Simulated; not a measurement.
The system is GaAs.

```
CELL_PARAMETERS angstrom
-2.47805 2.63170 1.48483
2.47805 -2.63170 1.48483
2.47805 2.63170 -1.48483
ATOMIC_POSITIONS crystal
As 0.95242 0.95242 0.00000
Ga 0.60206 0.10206 0.50000
```

Measurements of this composition are mostly on another form, of space group No. 216.

```yaml
Program: an electronic-structure code
Task: relaxation of cell and atoms
Functional: BLYP
Dispersion: D4
Potentials_or_basis: built-in PAW
Cutoff: "420 eV (not typed: the program's choice for these potentials)"
k_mesh: 10 × 10 × 10
Occupations: fermi-dirac, width 0.05 eV
Spin: no spin polarisation
```

At the start: volume 19.37 Å³/atom.

Question: Where does the relaxation end?

Answer: It ends after 7 steps and the volume is 18.91 Å³/atom (-2.4 %); space group I-4m2 (No. 119, to 0.05 Å).

The path:
```tsv
step	energy change (eV)	largest force (eV/Å)	volume (Å³)
1	0.0000	0.0181	38.73
2	-0.0053	0.0435	37.79
3	-0.0122	0.0608	37.49
4	-0.0200	0.0141	37.69
5	-0.0203	0.0013	37.83
6	-0.0203	0.0012	37.82
7	-0.0202	0.0012	37.82
```

Final structure:
```
As Ga
1.0
    -2.55893    2.56168    1.44225
     2.55893   -2.56168    1.44225
     2.55893    2.56168   -1.44225
As Ga
1 1
Direct
  0.90345 0.90345 0.00000
  0.65103 0.15103 0.50000
```

Caveat: the plane-wave basis is chosen anew once the cell has moved, so the energies of steps on either side of that aren't comparable; pairwise dispersion overbinds metals, which lowers pressure and volume; the PAW data sets come from PBE, with cores solved anew for the run's functional, which leaves a small shift of forces and pressure.

Run time: the BLYP+D4 cell relaxation behind this (2 atoms in its input) took 80 s of wall time on 2 threads of Arm Neoverse V1, with a peak memory of 0.46 GiB. The command was `dft run input.yaml --threads 2 --pin off --max-ram 5632MiB --backend cpu --events-out ev --progress --plain --runs-dir out`. The host was shared with other jobs. The program was a development build.
